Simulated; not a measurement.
A plane-wave DFT run (scalar-relativistic PAW potentials unless the input names others): input and command.

```yaml
crystal:
  lattice:
    - [0.0, 3.605709016, -3.605709016]
    - [3.605709016, 3.605709016, 0.0]
    - [3.605709016, 0.0, -3.605709016]
  atoms:
    - { symbol: B, position: [-0.0332539183, 0.2832539183, 0.4667460817] }
    - { symbol: B, position: [0.5213340732, -0.0181670147, 0.5149999562] }
    - { symbol: B, position: [0.4517252716, 0.5192332291, 0.5098082703] }
    - { symbol: B, position: [0.0149999562, -0.0181670147, 1.0213340732] }
    - { symbol: B, position: [0.0098082703, 0.5192332291, 0.9517252716] }
    - { symbol: B, position: [0.4975274406, 0.0103859036, 0.9975274406] }
    - { symbol: B, position: [0.4975274406, 0.4945592153, 0.9975274406] }
    - { symbol: "N", position: [0.1271314487, 0.1442475632, 0.1268183357] }
    - { symbol: "N", position: [0.1271314487, 0.6018026524, 0.1268183357] }
    - { symbol: "N", position: [0.6357050316, 0.1142949684, 0.1357050316] }
    - { symbol: "N", position: [0.6146892609, 0.6353107391, 0.1146892609] }
    - { symbol: "N", position: [0.1616566732, 0.0883433268, 0.6616566732] }
    - { symbol: "N", position: [0.1203809314, 0.6296190686, 0.6203809314] }
    - { symbol: "N", position: [0.6268183357, 0.1442475632, 0.6271314487] }
    - { symbol: "N", position: [0.6268183357, 0.6018026524, 0.6271314487] }
total_charge: -3
basis:
  ecutwfc: 420
kpoints:
  mp_grid: { grid: [4, 4, 4] }
hamiltonian:
  xc: pbesol
scf:
  occupations: { method: gaussian, width: 0.05 }
  mixing: { algorithm: anderson, beta: 0.001, ndim: 1 }
  max_iter: 100
output:
  forces: true
  eigenvalues: true
  stress: true
```

```bash
dft run input.yaml --threads 4 --pin off --max-ram 9216MiB --backend cpu --events-out ev --progress --plain --runs-dir out
```

Abridged log:
```
Basis set: ecut = 420 eV, 1837 PW (Γ), exchange–correlation on 72×72×72 points (8 copies of the dense FFT grid, shifted against one another)
Bands: 47, of which v1, the nominal top of the filled ones, is band 32 counted from 1 (31 counted from 0)
Symmetry: 4 space group operations
k-points: 18 of 64 (time reversal used)
SCF iter   1: F=—  HF=-4073.849038 eV  |F-HF|=—  |Δ(HF+E_count)|=         —  Δρ=7.55e-2  dr2=5.73e0  ethr=1.77e-3  ⟨swp⟩=6.1  Hψ=3811  notcnv=0  defer=54
SCF iter   2: F=—  HF=-4073.844006 eV  |F-HF|=—  |Δ(HF+E_count)|=   5.03e-3  Δρ=7.54e-2  dr2=5.71e0  ethr=1.77e-3  ⟨swp⟩=1.0  Hψ=990  notcnv=0  defer=54
SCF iter   3: F=—  HF=-4073.838850 eV  |F-HF|=—  |Δ(HF+E_count)|=   5.16e-3  Δρ=7.52e-2  dr2=5.69e0  ethr=1.77e-3  ⟨swp⟩=1.0  Hψ=683  notcnv=0  defer=1
automatic band count: iteration 3 solves 41 bands in place of 47: the levels show a gap, and the empty bands left out lie too high to hold charge; the band table lists the bands solved (type scf.n_extra_bands for more)
SCF iter   4: F=—  HF=-4073.833653 eV  |F-HF|=—  |Δ(HF+E_count)|=   5.20e-3  Δρ=7.51e-2  dr2=5.68e0  ethr=1.77e-3  ⟨swp⟩=1.0  Hψ=683  notcnv=0  defer=1
SCF iter   5: F=—  HF=-4073.828473 eV  |F-HF|=—  |Δ(HF+E_count)|=   5.18e-3  Δρ=7.50e-2  dr2=5.66e0  ethr=1.77e-3  ⟨swp⟩=1.0  Hψ=683  notcnv=0  defer=1
SCF iter   6: F=—  HF=-4073.823310 eV  |F-HF|=—  |Δ(HF+E_count)|=   5.16e-3  Δρ=7.49e-2  dr2=5.65e0  ethr=1.77e-3  ⟨swp⟩=1.0  Hψ=683  notcnv=0  defer=1
SCF iter   7: F=—  HF=-4073.818158 eV  |F-HF|=—  |Δ(HF+E_count)|=   5.15e-3  Δρ=7.48e-2  dr2=5.63e0  ethr=1.77e-3  ⟨swp⟩=1.0  Hψ=683  notcnv=0  defer=1
SCF iter   8: F=—  HF=-4073.813019 eV  |F-HF|=—  |Δ(HF+E_count)|=   5.14e-3  Δρ=7.47e-2  dr2=5.61e0  ethr=1.77e-3  ⟨swp⟩=1.0  Hψ=683  notcnv=0  defer=1
   ...
SCF iter  31: F=—  HF=-4073.699134 eV  |F-HF|=—  |Δ(HF+E_count)|=   4.75e-3  Δρ=7.22e-2  dr2=5.26e0  ethr=1.56e-6  ⟨swp⟩=9.5  Hψ=4682  notcnv=0
Mixer restart at iter 31: flushing history
automatic band count: iteration 31 solves 47 bands in place of 41: the mixing has stalled, and the SCF is to minimise its free energy, so it keeps every band
iteration 31: the SCF's residuals had fallen too slowly under its mixing. It goes on by minimising its free energy, and can end on another state than longer mixing would; under `scf.algorithm: density_mixing` no SCF does so, but by `scf.convergence.dm_fallback`
SCF iter  32: F=—  HF=-4072.389851 eV  |F-HF|=—  |Δ(HF+E_count)|=    1.31e0  Δρ=4.46e-2  dr2=1.76e0  ethr=1.56e-6  ⟨swp⟩=9.5  Hψ=9143  notcnv=0
SCF iter  33: F=—  HF=-4071.859499 eV  |F-HF|=—  |Δ(HF+E_count)|=   5.30e-1  Δρ=5.94e-3  dr2=2.94e-2  ethr=1.56e-6  ⟨swp⟩=9.4  Hψ=6346  notcnv=0
SCF iter  34: F=—  HF=-4071.850387 eV  |F-HF|=—  |Δ(HF+E_count)|=   9.11e-3  Δρ=1.05e-3  dr2=9.66e-4  ethr=1.56e-6  ⟨swp⟩=6.9  Hψ=4857  notcnv=0
SCF iter  35: F=—  HF=-4071.850085 eV  |F-HF|=—  |Δ(HF+E_count)|=   3.02e-4  Δρ=1.74e-4  dr2=2.95e-5  ethr=1.51e-6  ⟨swp⟩=5.3  Hψ=3981  notcnv=0
SCF iter  36: F=—  HF=-4071.850076 eV  |F-HF|=—  |Δ(HF+E_count)|=   9.32e-6  Δρ=2.67e-5  dr2=7.55e-7  ethr=4.62e-8  ⟨swp⟩=3.5  Hψ=2911  notcnv=0
SCF iter  37: F=-4071.850076 eV  HF=-4071.850076 eV  |F-HF|=2.66e-8  |Δ(HF+E_count)|=   2.44e-7  Δρ=4.69e-6  dr2=3.05e-8  ethr=1.56e-10  ⟨swp⟩=3.5  Hψ=3308  notcnv=0
SCF iter  38: F=-4071.850076 eV  HF=-4071.850076 eV  |F-HF|=2.66e-8  |Δ(HF+E_count)|=  1.36e-12  Δρ=4.70e-6  dr2=3.05e-8  ethr=4.77e-11  ⟨swp⟩=3.1  Hψ=3158  notcnv=0
SCF 1 converged in 38 iterations: F = -4071.850076 eV  dr2 = 3.05e-8
SCF converged after 38 iterations
Free energy (F): -4071.850076 eV
Harris-Foulkes:  -4071.850076 eV  (|F-HF|=2.66e-8)
Internal energy: -4071.850076 eV  (E = F + TS)
E sigma→0 (E₀):  -4071.850076 eV
Fermi energy:    13.580852 eV
--- Forces (eV/Å), atoms counted from 1 ---
  atom   1  B      0.00000000     0.00000000    -0.00248196
  atom   2  B      0.00355506    -0.00355506     0.00199225
  atom   3  B     -0.00058403     0.00058403     0.00164784
  atom   4  B     -0.00355506     0.00355506     0.00199225
  atom   5  B      0.00058403    -0.00058403     0.00164784
  atom   6  B      0.00214935     0.00214935    -0.00564654
  atom   7  B     -0.00214935    -0.00214935    -0.00564654
  atom   8  N     -0.00014360    -0.00105945    -0.00033943
  atom   9  N      0.00105945     0.00014360    -0.00033943
  atom  10  N      0.00000000     0.00000000    -0.00220875
  atom  11  N      0.00000000     0.00000000     0.00777397
  atom  12  N      0.00000000     0.00000000     0.00191434
  atom  13  N      0.00000000     0.00000000     0.00028027
  atom  14  N     -0.00105945    -0.00014360    -0.00033943
  atom  15  N      0.00014360     0.00105945    -0.00033943
--- Stress (GPa, compression-positive) ---
      -25.310015      -1.931447       0.000000
       -1.931447     -25.310015       0.000000
        0.000000       0.000000      -7.387270
  P = ⅓ Tr σ = -19.3358 GPa (-193.358 kbar)
```

One setting here is unusual or wrong in general: mixing far too weak (scf.mixing: not typed → {"algorithm": "anderson", "beta": 0.001, "ndim": 1}). For this cell it did little harm to the result: the run converged in 38 SCF iterations with an energy at zero smearing within 0.01 meV/atom of the reference's, pressure -19.34 GPa (with the neutralising background of the charged cell), largest force 0.008 eV/Å, gap on the mesh 0.50 eV. A reference run on usual settings, whose relaxation ended at this geometry, converged, and the end of its own relaxation has pressure -19.33 GPa (with the neutralising background of the charged cell), largest force 0.008 eV/Å, gap on the mesh 0.50 eV (its cell was held, or driven to that pressure on purpose).

It took 14 s on 4 threads of Arm Neoverse V1, with other jobs on the host, peak memory 0.49 GiB.